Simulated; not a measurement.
## ScF$_{3}$: distorted cells

The calculation used DFT PBE, scalar-relativistic, plane waves, PAW.

Settings: cutoff 420 eV, Γ-centred mesh 6×6×6 on the computed 4-atom cell, Gaussian smearing of 0.02 eV; no spin polarisation.

Reference cell:

```
CELL_PARAMETERS angstrom
4.01245 0.00000 0.00000
0.00000 4.01245 0.00000
0.00000 0.00000 4.01245
ATOMIC_POSITIONS crystal
Sc 0.00000 0.00000 0.00000
F 0.50000 0.00000 0.00000
F 0.00000 0.50000 0.00000
F 0.00000 0.00000 0.50000
```

Each variant moves atoms of this cell by the vectors given, if any (Å), and then applies a symmetric strain (tensor components, Cartesian axes). The reference cell isn't relaxed at this level. Energies are per atom at zero smearing, counted from the lowest variant. Pressure is positive in compression.

1. strain (xx yy zz yz xz xy, %) 1.42 1.42 1.42 0.00 0.00 0.00
2. strain (xx yy zz yz xz xy, %) -0.73 -0.73 -0.73 0.00 0.00 0.00
3. strain (xx yy zz yz xz xy, %) 4.58 4.58 4.58 0.00 0.00 0.00
4. strain (xx yy zz yz xz xy, %) -2.18 -3.11 -3.11 0.06 2.00 2.00; moves: Sc1 (0.022, -0.043, -0.043); F2 (0.318, 0.150, 0.150); F3 (-0.170, -0.141, 0.035); F4 (-0.170, 0.035, -0.141)

```csv
result,ΔE (meV/atom),P (GPa),largest force (eV/Å),gap on mesh (eV)
A,40.4,-7.00,0.00,5.62
B,0.0,-0.42,0.00,6.12
C,476.7,25.35,8.42,6.94
D,17.1,6.07,0.00,6.46
```

Task: Which variant gave which result?

Result: A is 3, B is 1, C is 4, D is 2. The pressure falls as the cell grows: from the smallest volume to the largest the variants are 4, 2, 1, 3.

Run times: 4 timed runs behind this (PBE single point; inputs of 4 atoms) took 8 to 16 s of wall time each, on one thread (processor not recorded). Launch command: `dft run input.yaml --threads 1 --pin off --max-ram 1331MiB --backend cpu --events-out ev --progress --plain --runs-dir out`. The program was a development build.
